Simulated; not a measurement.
Write the native input for the program that does the following.

```
Task                : single point
Functional          : PBE
Potentials or basis : all-electron LAPW, scalar-relativistic
Cutoff              : 247 eV (chosen from the basis error)
Basis error allowed : 0.001 eV/atom
k mesh              : 8 × 8 × 8
Occupations         : fermi-dirac, width 0.05 eV
Spin                : no spin polarisation
```

Crystal: NbRu.

```
Ru Nb
1.0
     3.18400    0.00000    0.00000
     0.00000    3.18400    0.00000
     0.00000    0.00000    3.18400
Ru Nb
1 1
Cartesian
  1.5920 1.5920 1.5920
  0.0000 0.0000 0.0000
```

The input as run:

input.yaml

```yaml
crystal:
  lattice:
    - [3.184, 0.0, 0.0]
    - [0.0, 3.184, 0.0]
    - [0.0, 0.0, 3.184]
  atoms:
    - { symbol: Ru, position: [0.5, 0.5, 0.5] }
    - { symbol: Nb, position: [0.0, 0.0, 0.0] }
kpoints:
  mp_grid: { grid: [8, 8, 8] }
scf:
  occupations: { method: fermi_dirac, width: 0.05 }
hamiltonian:
  xc: pbe
  pseudopotentials: { kind: all_electron, lapw: { basis_error: 0.001 } }
output:
  forces: true
  stress: true
  eigenvalues: true
  populations: true
```

Potentials or basis: all-electron LAPW, scalar-relativistic.

Launch:

```bash
$ dft run input.yaml --threads 1 --pin off --max-ram 2560MiB --backend cpu --events-out ev --progress --plain --runs-dir out
```

Results of the run:

| Quantity | Value |
| --- | --- |
| Pressure | -2.1 GPa |
| Band gap on the k mesh | none (metal or under the smearing width) |

Run time: 24 s on 1 thread of Arm Neoverse N1, with other jobs on the host, peak memory 0.33 GiB.
